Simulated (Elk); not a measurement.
**MnPt (P4/mmm): Fourier components of the computed spin density**

```yaml
crystal:
  lattice:
    - [2.83000, 0.00000, 0.00000]
    - [0.00000, 2.83000, 0.00000]
    - [0.00000, 0.00000, 3.66000]
  atoms:
    - { symbol: Mn, position: [0.00000, 0.00000, 0.00000] }
    - { symbol: Pt, position: [0.50000, 0.50000, 0.50000] }
```

The geometry is a structure as deposited in COD, held fixed and not relaxed.

Functional, mesh and filling: LDA, 10×10×8 k mesh, Fermi–Dirac smearing of 0.05 eV. Elk is version 11.2.3 with local patches, all-electron APW+lo. Site moments are integrated in spheres about the atoms. Seed fields start moments on Mn1↑, Pt2↑.

Site moments (μB): Mn1 3.48, Pt2 0.36. Cell moment 4.05 μB.

F_M is the Fourier component of the spin density over the cell (no orbital part, no thermal factor), F_c that of the electron density; indices refer to the reciprocal vectors of the cell shown.

```tsv
h k l	equivalent reflections	sin θ/λ (1/Å)	size of F_M (μB/cell)	size of F_c (e/cell)
0 0 0	1	0.000	4.054	103.00
0 0 -1	2	0.137	2.758	49.90
0 -1 0	4	0.177	2.425	48.18
0 -1 1	8	0.223	2.365	82.30
-1 -1 0	4	0.250	2.049	79.38
0 0 2	2	0.273	1.893	76.82
1 1 -1	8	0.285	1.503	43.34
-1 0 2	8	0.325	1.247	41.68
2 0 0	4	0.353	1.191	69.04
1 1 2	8	0.370	1.008	67.57
-2 0 -1	8	0.379	0.958	39.67
1 -2 0	8	0.395	0.891	39.11
0 0 -3	2	0.410	0.836	38.55
1 -2 1	16	0.418	0.756	63.47
1 0 -3	8	0.446	0.667	61.17
-2 0 -2	8	0.447	0.622	61.15
1 1 3	8	0.480	0.541	36.13
-2 1 -2	16	0.480	0.531	36.13
```

Elk makes no search for lower states. Spin–orbit coupling is left out although heavy atoms are present. None of this fixes the real material's magnetic order: only patterns that fit the cell were computed, at zero temperature, with a functional that can overstate moments.

Timing: the Elk run behind this (2 atoms in its input) needed 2.2 min on 2 threads of Arm Neoverse V1. Launch command: `OMP_NUM_THREADS=2 elk`. The host was shared with other jobs.
